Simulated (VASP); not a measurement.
# InP: single point with PBE

The system is InP.

```
In P
1.0
     4.16811    0.00000    0.00000
    -2.08406    3.60969    0.00000
     0.00000    0.00000    6.83999
In P
2 2
Direct
  0.33333 0.66667 0.00020
  0.66667 0.33333 0.50020
  0.33333 0.66667 0.37480
  0.66667 0.33333 0.87480
```

Measurements of this composition are mostly on another form, of space group No. 216.

```json
{"Program": "VASP 6.6.1", "Task": "single point", "Functional": "PBE", "Potentials or basis": "VASP PAW PBE potentials, release 64 (In_d_GW, P_GW)", "Cutoff": "550 eV", "k mesh": "7 × 7 × 4", "Occupations": "gaussian, width 0.02 eV", "Spin": "no spin polarisation", "Further INCAR settings": "ALGO = Normal; EDIFF = 1.00e-06"}
```

| Item | Value |
| --- | --- |
| Pressure | 1.7 GPa |
| Band gap on the k mesh | 0.65 eV, direct |

Levels at points of the mesh, in eV from the valence-band top:
| k point | band 15 | band 16 | band 17 | band 18 | band 19 | band 20 | band 21 | band 22 |
| --- | --- | --- | --- | --- | --- | --- | --- | --- |
| (0.00, 0.00, 0.00) | -1.00 | -0.10 | 0.00 | 0.00 | 0.65 | 1.20 | 3.96 | 3.98 |
| (0.00, 0.00, 0.50) | -0.55 | -0.55 | -0.55 | -0.55 | 1.76 | 1.76 | 4.54 | 4.55 |

Run time: 82 s on 1 thread of Intel(R) Xeon(R) Platinum 8375C CPU @ 2.90GHz (Ice Lake) (shared host), peak memory 0.27 GiB.

Caveat: spin-orbit coupling is left out, which moves the levels of the heavy elements. A hybrid or GW would open this gap; PBE tends to underestimate it.
